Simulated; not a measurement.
This input for AgI was spoiled on purpose:

```yaml
crystal:
  lattice:
    - [0.0, 3.2249115987, 3.2249115987]
    - [3.2249115987, 0.0, 3.2249115987]
    - [3.2249115987, 3.2249115987, 0.0]
  atoms:
    - { symbol: Ag, position: [0.0, 0.0, 0.0], spin: 2.0 }
    - { symbol: I, position: [0.75, 0.75, 0.75] }
basis:
  ecutwfc: 420
  ecutrho_ratio: 4
kpoints:
  mp_grid: { grid: [8, 8, 8] }
hamiltonian:
  xc: pbesol
scf:
  occupations: { method: gaussian, width: 0.05 }
  max_iter: 100
output:
  forces: true
  stress: true
```

Launched as:
```sh
dft run input.yaml --threads 4 --pin off --max-ram 4096MiB --backend cpu --events-out ev --progress --plain --runs-dir out
```

Task: What is wrong with it?

Result: A moment without spin polarisation. Against the sound input: crystal.atoms[0].spin: 2.0 (the cap on iterations is only a precaution).

What the program printed:

```
Error: inconsistent input (magnetization.spin_polarized): false but per-atom `spin:`, `per_species`, `initial_magnetization`, `magnetic_field`, or `spin_locking` is set
```

The input was refused before any iteration. It took roughly 0.04 core-seconds on a shared host. The run before the change (PBEsol, 420 eV, 8×8×8 mesh) gave:

| run | P (GPa) | gap on the mesh (eV) | cell moment (μB) | largest force component (eV/Å) |
| --- | --- | --- | --- | --- |
| sound | 0.0 | 1.20 | – | 0.000 |

The chain of runs began from a cell as deposited in COD, expanded in volume. Of that entry: the entry's cell lengths or inner coordinates differ somewhat from later room-temperature determinations.

Of that run: Kohn–Sham gaps of semilocal functionals lie under measured ones, often by a third or more.
